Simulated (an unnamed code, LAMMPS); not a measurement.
## Which site? a vacancy of Cl in regrown after partial melting: LiCl with 30 % Br on Cl sites, (100) (160 atoms)

Aim: make a vacancy of Cl at several sites of regrown after partial melting: LiCl with 30 % Br on Cl sites, (100) (160 atoms), relax each, and compare their energies.

Calculated with the unnamed code; Kohn-Sham DFT, PBE, PAW (set soft_2), plane waves.

## Step 1: Starting point

The cell holds 160 atoms: 80 Li, 56 Cl and 24 Br. Its edges and angles: a = 10.658 Å, b = 10.658 Å, c = 28.540 Å, α = 90.0°, β = 90.0°, γ = 90.0°. It derives from LiCl (rocksalt LiCl) and LiBr. A 2 x 2 x 5 block of rocksalt LiCl (a = 5.329 Å), 30 % of Cl replaced at random by Br with its (100) planes normal to z; the lower 40 % held fixed, the rest melted at 2000 K for 10 ps and cooled to 900 K at 1000 K/ps with the Lennard-Jones and Coulomb ion parameters for SPC/E (Joung and Cheatham, J. Phys. Chem. B 112, 9020 (2008)), full charges; then all atoms free for 2 ps at 900 K, the cell's length along z at zero stress. Regions: crystal, 64 atoms (32 Li, 23 Cl and 9 Br); liquid, 96 atoms (48 Li, 15 Br and 33 Cl).

What the set-up can't give: The network of bonds at the start is that of the classical potential that made the cell, and needn't be the one that DFT or experiment would give. The ion parameters were fitted for water, not for melts, so the starting structure of this cell may lie well off the real melt's. Only the Γ point is sampled, in a cell whose shortest periodic width is 11 Å.

## Step 2: Single point at the start

A single point comes first, to see the forces before anything moves.

Contents of input.yaml:

```yaml
crystal:
  lattice:
    - [10.658, 0.0, 0.0]
    - [0.0, 10.658, 0.0]
    - [0.0, 0.0, 28.54042]
  atoms:
    - { symbol: Li, position: [0.00788, 0.12983, 0.96853] }
    - { symbol: Cl, position: [0.24408, 0.11776, 0.97999] }
    - { symbol: Li, position: [0.01293, 0.36943, 0.08814] }
    - { symbol: Cl, position: [0.22297, 0.37224, 0.07496] }
    - { symbol: Li, position: [0.23901, 0.15041, 0.06411] }
    - { symbol: Br, position: [0.00236, 0.12089, 0.08158] }
    - { symbol: Li, position: [0.24616, 0.35564, 0.97383] }
    - { symbol: Cl, position: [0.97381, 0.3713, 0.975] }
    - { symbol: Li, position: [0.99028, 0.12422, 0.17164] }
    - { symbol: Cl, position: [0.24942, 0.11883, 0.18018] }
    - { symbol: Li, position: [0.00801, 0.36603, 0.27525] }
    - { symbol: Cl, position: [0.24207, 0.35385, 0.27692] }
    - { symbol: Li, position: [0.24919, 0.11977, 0.2609] }
    - { symbol: Cl, position: [0.97242, 0.12438, 0.27194] }
    - { symbol: Li, position: [0.23036, 0.37044, 0.17159] }
    - { symbol: Cl, position: [0.99224, 0.38337, 0.1829] }
    - { symbol: Li, position: [0.97745, 0.61806, 0.97029] }
    - { symbol: Br, position: [0.24668, 0.61408, 0.97273] }
    - { symbol: Li, position: [0.99416, 0.84926, 0.08436] }
    - { symbol: Cl, position: [0.24871, 0.85264, 0.07476] }
    - { symbol: Li, position: [0.24602, 0.63196, 0.06448] }
    - { symbol: Cl, position: [0.99678, 0.62104, 0.08426] }
    - { symbol: Li, position: [0.26232, 0.85739, 0.97664] }
    - { symbol: Br, position: [0.00163, 0.85961, 0.9762] }
    - { symbol: Li, position: [0.99277, 0.61638, 0.17503] }
    - { symbol: Cl, position: [0.25127, 0.61229, 0.1821] }
    - { symbol: Li, position: [0.99581, 0.89752, 0.26134] }
    - { symbol: Cl, position: [0.25279, 0.88611, 0.26595] }
    - { symbol: Li, position: [0.25654, 0.66483, 0.26914] }
    - { symbol: Cl, position: [0.98766, 0.60673, 0.27414] }
    - { symbol: Li, position: [0.26177, 0.89211, 0.16916] }
    - { symbol: Cl, position: [0.98625, 0.89149, 0.17717] }
    [... 122 atom lines left out ...]
    - { symbol: Li, position: [0.51088, 0.89205, 0.86447] }
    - { symbol: Cl, position: [0.73069, 0.85252, 0.87988] }
    - { symbol: Li, position: [0.76991, 0.62202, 0.87048] }
    - { symbol: Cl, position: [0.49243, 0.61265, 0.87497] }
    - { symbol: Li, position: [0.76164, 0.86059, 0.77393] }
    - { symbol: Cl, position: [0.521, 0.85436, 0.7797] }
kpoints:
  mp_grid: { grid: [1, 1, 1] }
hamiltonian:
  xc: pbe
scf:
  occupations: { method: fermi_dirac, width: 0.025 }
output:
  forces: true
```

On the command line:

```console
dft run input.yaml --threads 4 --pin off --max-ram 15872MiB --backend cpu --events-out ev --progress --plain --runs-dir out
```

Numbers of over 12 decimals in the logs are rounded to 6 here.

Output:

```text
[...]
Pseudopotentials: kind: paw
Pseudopotential: Li, paw, valence charge 3, recommended cutoff 420 eV (normal), Li.paw
Pseudopotential: Cl, paw, valence charge 7, recommended cutoff 420 eV (normal), Cl.paw
Pseudopotential: Br, paw, valence charge 7, recommended cutoff 420 eV (normal), Br.paw
[... 5 lines on functional and potentials left out ...]
Crystal: 160 atoms, lattice volume = 3241.991 Å³
Basis set: ecut = 420 eV, 63307 PW (Γ), exchange–correlation on 144×144×384 points (8 copies of the dense FFT grid, shifted against one another)
Bands: 560, of which v1, the nominal top of the filled ones, is band 400 counted from 1 (399 counted from 0)
Symmetry: 1 space group operations
Space group: P1 (ITA 1), of the structure as read, at distance tolerance 1.5e-4 Å
k-points: 1
[... 7 lines on functional and potentials left out ...]
Initial density: superposition of atomic densities (neutral atoms: chi_scale 0, normalization atom), corrected by the library's trained network
Initial wavefunctions: pseudopotential atomic-orbital guess
[...]
SCF iter   1: F=—  HF=-143891.830576 eV  |F-HF|=—  |Δ(HF+E_count)|=         —  Δρ=4.19e-4  dr2=1.16e-2  ethr=1.77e-3  ⟨swp⟩=7.0  Hψ=2601  notcnv=0  defer=138
preconditioner: auto → Resta (q_TF=auto, 2.161 Å⁻¹)  ε∞=2.9  [insulator: Δε(μ)=4.685 eV  Ē_g=12.060 eV  σ=0.025 eV  W_gap=1.00  n_scr=550 (ndim 8)  ℏωp=16.5 eV  f_vac=0.001  D(μ)=0.00/eV (n_scr^D=0)  ε∞_Penn≈2.9]
SCF iter   2: F=—  HF=-143891.799856 eV  |F-HF|=—  |Δ(HF+E_count)|=   3.07e-2  Δρ=2.29e-4  dr2=4.20e-3  ethr=1.45e-6  ⟨swp⟩=3.0  Hψ=1375  notcnv=0  defer=154
SCF iter   3: F=—  HF=-143891.797237 eV  |F-HF|=—  |Δ(HF+E_count)|=   2.62e-3  Δρ=8.20e-5  dr2=6.53e-4  ethr=5.25e-7  ⟨swp⟩=2.0  Hψ=646  notcnv=0  defer=58
automatic band count: iteration 3 solves 464 bands in place of 560: the levels show a gap, and the empty bands left out lie too high to hold charge; the band table lists the bands solved (type scf.n_extra_bands for more)
SCF iter   4: F=—  HF=-143891.797136 eV  |F-HF|=—  |Δ(HF+E_count)|=   1.01e-4  Δρ=3.84e-5  dr2=1.12e-4  ethr=8.17e-8  ⟨swp⟩=2.0  Hψ=645  notcnv=0  defer=58
SCF iter   5: F=—  HF=-143891.797165 eV  |F-HF|=—  |Δ(HF+E_count)|=   2.96e-5  Δρ=7.52e-6  dr2=1.00e-5  ethr=1.40e-8  ⟨swp⟩=2.0  Hψ=645  notcnv=0  defer=58
SCF iter   6: F=—  HF=-143891.798417 eV  |F-HF|=—  |Δ(HF+E_count)|=   1.25e-3  Δρ=9.48e-6  dr2=3.42e-6  ethr=1.25e-9  ⟨swp⟩=2.0  Hψ=806  notcnv=0  defer=58
SCF iter   7: F=—  HF=-143891.798421 eV  |F-HF|=—  |Δ(HF+E_count)|=   3.45e-6  Δρ=2.57e-6  dr2=4.00e-7  ethr=4.27e-10  ⟨swp⟩=2.0  Hψ=857  notcnv=0  defer=58
SCF iter   8: F=-143891.798421 eV  HF=-143891.798421 eV  |F-HF|=5.27e-8  |Δ(HF+E_count)|=   2.81e-8  Δρ=1.14e-6  dr2=2.31e-8  ethr=1.25e-11  ⟨swp⟩=4.0  Hψ=1472  notcnv=0
SCF 1 converged in 8 iterations: F = -143891.798421 eV  dr2 = 2.31e-8
[...]
SCF converged after 8 iterations
Free energy (F): -143891.798421 eV
Harris-Foulkes:  -143891.798421 eV  (|F-HF|=5.27e-8)
Internal energy: -143891.798421 eV  (E = F + TS)
E sigma→0 (E₀):  -143891.798421 eV
Fermi energy:    3.741204 eV
--- Per-component energies (eV) ---
[...]
Σ components = -143891.798421   (vs F -143891.798421, Δ=0.00e0)
--- Forces (eV/Å), atoms counted from 1 ---
  atom   1  Li    -0.10862845     0.08561599     0.01869020
  atom   2  Cl    -0.20951774     0.17974335    -0.27942801
  atom   3  Li    -0.40977103     0.15449244    -0.08071481
  atom   4  Cl     0.40532655     0.08163455     0.03660391
[...]
atom 160  Cl    -0.23837207     0.22035749     0.03391599
  max |Σ_I F_I| component: 2.95e-4 eV/Å
```

Wall time 33 s (4 threads of Intel Xeon 6975P-C (Granite Rapids), shared host); peak memory 4.5 GiB; 2.1 min of CPU time.

The r.m.s. force at the start is 0.22 eV/Å.

## Step 3: Relaxation

With the cell held, the atoms are moved downhill towards a nearby minimum.

Contents of input.yaml:

```yaml
crystal:
  lattice:
    - [10.658, 0.0, 0.0]
    - [0.0, 10.658, 0.0]
    - [0.0, 0.0, 28.54042]
  atoms:
    [... the 160 atom lines of step 2 ...]
kpoints:
  mp_grid: { grid: [1, 1, 1] }
hamiltonian:
  xc: pbe
scf:
  occupations: { method: fermi_dirac, width: 0.025 }
output:
  forces: true
relax:
  f_tol: 0.05
  max_steps: 120
```

Output:

```text
[...]
Crystal: 160 atoms, lattice volume = 3241.991 Å³
Basis set: ecut = 420 eV, 63307 PW (Γ), exchange–correlation on 144×144×384 points (8 copies of the dense FFT grid, shifted against one another)
Bands: 560, of which v1, the nominal top of the filled ones, is band 400 counted from 1 (399 counted from 0)
Symmetry: 1 space group operations
[...]
k-points: 1
[...]
SCF iter   1: F=—  HF=-143891.830577 eV  |F-HF|=—  |Δ(HF+E_count)|=         —  Δρ=4.19e-4  dr2=1.16e-2  ethr=1.77e-3  ⟨swp⟩=7.0  Hψ=2601  notcnv=0  defer=138
[...]
SCF iter   5: F=-143891.798415 eV  HF=-143891.798423 eV  |F-HF|=7.43e-6  |Δ(HF+E_count)|=   3.03e-5  Δρ=7.53e-6  dr2=9.94e-6  ethr=1.40e-8  ⟨swp⟩=2.0  Hψ=645  notcnv=0  defer=154
SCF iter   6: F=-143891.798420 eV  HF=-143891.798421 eV  |F-HF|=1.08e-6  |Δ(HF+E_count)|=   1.65e-6  Δρ=3.59e-6  dr2=1.38e-6  ethr=1.24e-9  ⟨swp⟩=1.0  Hψ=1210  notcnv=0
SCF 1 converged in 6 iterations: F = -143891.798420 eV  dr2 = 1.38e-6
[...]
relax step   1: F+E_penalty+E_count = -143891.79842007 eV  Δ(F+E_penalty+E_count) = +0.000e0 eV  max|allowed force component| = 7.822e-1 eV/Å  Δτ_max = 0.0000 Å  (6 SCF iters, dr2 threshold 6.25e-5 eV, accepted)
[...]
relax step   2: F+E_penalty+E_count = -143895.00429595 eV  Δ(F+E_penalty+E_count) = -3.206e0 eV  max|allowed force component| = 3.429e-1 eV/Å  Δτ_max = 0.1948 Å  (6 SCF iters, dr2 threshold 3.82e-5 eV, accepted)
[...]
relax step   3: F+E_penalty+E_count = -143896.64241780 eV  Δ(F+E_penalty+E_count) = -1.638e0 eV  max|allowed force component| = 1.645e-1 eV/Å  Δτ_max = 0.1944 Å  (6 SCF iters, dr2 threshold 7.35e-6 eV, accepted)
relax step   4: F+E_penalty+E_count = -143897.33310312 eV  Δ(F+E_penalty+E_count) = -6.907e-1 eV  max|allowed force component| = 9.828e-2 eV/Å  Δτ_max = 0.2000 Å  (6 SCF iters, dr2 threshold 5.20e-6 eV, accepted)
relax step   5: F+E_penalty+E_count = -143897.69411527 eV  Δ(F+E_penalty+E_count) = -3.610e-1 eV  max|allowed force component| = 4.694e-2 eV/Å  Δτ_max = 0.2000 Å  (8 SCF iters, accepted)
relax step   6: F+E_penalty+E_count = -143897.80627198 eV  Δ(F+E_penalty+E_count) = -1.122e-1 eV  max|allowed force component| = 1.130e-1 eV/Å  Δτ_max = 0.1950 Å  (8 SCF iters, accepted)
relax step   7: F+E_penalty+E_count = -143897.86310988 eV  Δ(F+E_penalty+E_count) = -5.684e-2 eV  max|allowed force component| = 6.929e-2 eV/Å  Δτ_max = 0.2000 Å  (7 SCF iters, dr2 threshold 2.91e-6 eV, accepted)
relax step   8: F+E_penalty+E_count = -143897.88274004 eV  Δ(F+E_penalty+E_count) = -1.963e-2 eV  max|allowed force component| = 5.294e-2 eV/Å  Δτ_max = 0.0548 Å  (8 SCF iters, accepted)
[...]
relax step   9: F+E_penalty+E_count = -143897.89448706 eV  Δ(F+E_penalty+E_count) = -1.175e-2 eV  max|allowed force component| = 2.446e-2 eV/Å  Δτ_max = 0.0327 Å  (6 SCF iters, accepted)
SCF converged after 6 iterations
Free energy (F): -143897.894487 eV
[...]
Internal energy: -143897.894487 eV  (E = F + TS)
E sigma→0 (E₀):  -143897.894487 eV
Fermi energy:    3.760200 eV
[...]
Σ components = -143897.894487   (vs F -143897.894487, Δ=0.00e0)
--- Forces (eV/Å), atoms counted from 1 ---
  atom   1  Li    -0.00094317     0.00053238     0.00620818
  atom   2  Cl    -0.00058903     0.01594204    -0.00199326
  atom   3  Li    -0.00171782     0.00063681     0.01115648
  atom   4  Cl     0.00651975    -0.01109226    -0.01570223
[...]
atom 160  Cl    -0.00232181    -0.00290315     0.00289910
  max |Σ_I F_I| component: 1.78e-4 eV/Å
--- Relaxed structure (9 steps of the walk, 9 accepted, 0 SCFs on fresh bases) ---
  F+E_penalty+E_count = -143897.89448706 eV   max|allowed force component| = 2.446e-2 eV/Å
  atoms:
    - { symbol: Li, position: [0.00535583, 0.141027, 0.960504] }
    - { symbol: Cl, position: [0.245903, 0.145084, 0.979695] }
    - { symbol: Li, position: [0.00879674, 0.391293, 0.094985] }
    - { symbol: Cl, position: [0.245060, 0.387024, 0.086321] }
[...]
- { symbol: Cl, position: [0.497699, 0.880393, 0.779429] }
```

Run time: 4.3 min. Hardware: 4 threads; peak memory 4.6 GiB.

The relaxation converged after 9 steps, 6.10 eV below its start, with a largest force component of 0.024 eV/Å.

(Part 1 of 3 ends here.)

[Logs are printed without paths, hosts, clocks, repeated set-up lines and the standing remarks that a program may print on its own settings, such as how far it seeks lower states.]

[Hosts, paths, dates, database ids (printed as entryN), source tags and the programs' standing remarks are cut or masked in the printed files.]
